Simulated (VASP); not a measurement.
**TiB: electric field gradients with PBE**

The system is TiB.

```
Ti B
1.0
     0.00000    2.05848    2.05848
     2.05848    0.00000    2.05848
     2.05848    2.05848    0.00000
Ti B
1 1
Direct
  0.75000 0.75000 0.75000
  0.00000 0.00000 0.00000
```

The cell isn't the ideal one: volume scaled by 0.9405, crystal datasets.

```yaml
Program: VASP 6.6.1
Task: electric field gradients
Functional: PBE
Potentials_or_basis: VASP PAW PBE potentials, release 64 (Ti_sv, B)
Cutoff: 520 eV
k_mesh: 13 × 13 × 13
Occupations: fermi-dirac, width 0.05 eV
Spin: no spin polarisation
Dipole_correction: no
Further_INCAR_settings: ALGO = Normal; EDIFF = 1e-08; NBANDS = 14
```

```
Pressure               : 148.4 GPa
Band gap on the k mesh : none (metal or under the smearing width)
```

Levels at points of the mesh, in eV from the Fermi level:
| k point | band 4 | band 5 | band 6 | band 7 | band 8 | band 9 | band 10 | band 11 | band 12 | band 13 |
| --- | --- | --- | --- | --- | --- | --- | --- | --- | --- | --- |
| (0.00, 0.00, 0.00) | -30.75 | -9.11 | -2.07 | -2.07 | -2.07 | 3.46 | 3.46 | 12.91 | 13.36 | 13.36 |

Electric field gradients, principal values (V/Å²):
```tsv
atom	Vxx	Vyy	Vzz
1 Ti	0.000	0.000	0.000
2 B	0.000	0.000	0.000
```

Wall time 13 s on 1 thread of Intel(R) Xeon(R) Platinum 8559C (Emerald Rapids), with other jobs on the host, peak memory 0.14 GiB.

Caveat: the cell as given lies far from equilibrium; so large a pressure means that the cell lies far from this level's equilibrium, or that cutoff or potentials fall short.
